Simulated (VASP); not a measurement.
A run of VASP 6.6.1 is set up as follows.

File INCAR:

```
  PREC = Accurate
  ENCUT = 900
  EDIFF = 1E-6
  ISMEAR = -1
  SIGMA = 0.05
  LREAL = F
  LASPH = T
  NELM = 80
  ALGO = Normal
  ISIF = 2
  LWAVE = F
  LCHARG = F
  LDIPOL = T
  IDIPOL = 3
  DIPOL = 0.5 0.5 0.498
  GGA = PE
  IBRION = 2
  NSW = 40
  EDIFFG = -0.005
```

File KPOINTS:

```
regular mesh
0
Gamma
  6 6 1
```

File POSCAR:

```
Zn2SeS
1.0
    3.9074992688      0.0000000000      0.0000000000
   -1.9537496344      3.3839936320      0.0000000000
    0.0000000000      0.0000000000     25.4384165432
S Zn Se
2 4 2
Selective dynamics
Direct
    0.0000000000      0.0000000000      0.2948296718  F F F
    0.6666666667      0.3333333333      0.5457750538  T T T
    0.3333333333      0.6666666667      0.3232065103  F F F
    0.6666666667      0.3333333333      0.4542249462  F F F
    0.0000000000      0.0000000000      0.5741518923  T T T
    0.3333333334      0.6666666667      0.7051703282  T T T
    0.3333333333      0.6666666667      0.4196821237  F F F
    0.0000000000      0.0000000000      0.6706275057  T T T
```

Potentials or basis: VASP PAW PBE potentials, release 64 (S, Zn, Se).

Launch:

```bash
$ cat potpaw_PBE.64/S/POTCAR potpaw_PBE.64/Zn/POTCAR potpaw_PBE.64/Se/POTCAR > POTCAR
$ mpirun -np 1 vasp_std > vasp.out
```

Problem. Predict the energy gained by relaxing.

Solution. 15.4 meV/atom.

Problem. Predict the band gap on the k mesh.

Solution. None (metal or under the smearing width).

Final structure:
```
CELL_PARAMETERS angstrom
3.90750 0.00000 0.00000
-1.95375 3.38399 0.00000
0.00000 0.00000 25.43842
ATOMIC_POSITIONS crystal
S 0.00000 0.00000 0.29483
S 0.66667 0.33333 0.55222
Zn 0.33333 0.66667 0.32321
Zn 0.66667 0.33333 0.45422
Zn 0.00000 0.00000 0.57523
Zn 0.33333 0.66667 0.71046
Se 0.33333 0.66667 0.41968
Se 0.00000 0.00000 0.68201
```

Cost: the PBE relaxation behind this (8 atoms in its input) took 41 min (wall time) on one MPI rank of AMD EPYC 9R45 (Zen 5). The host was shared with other jobs.
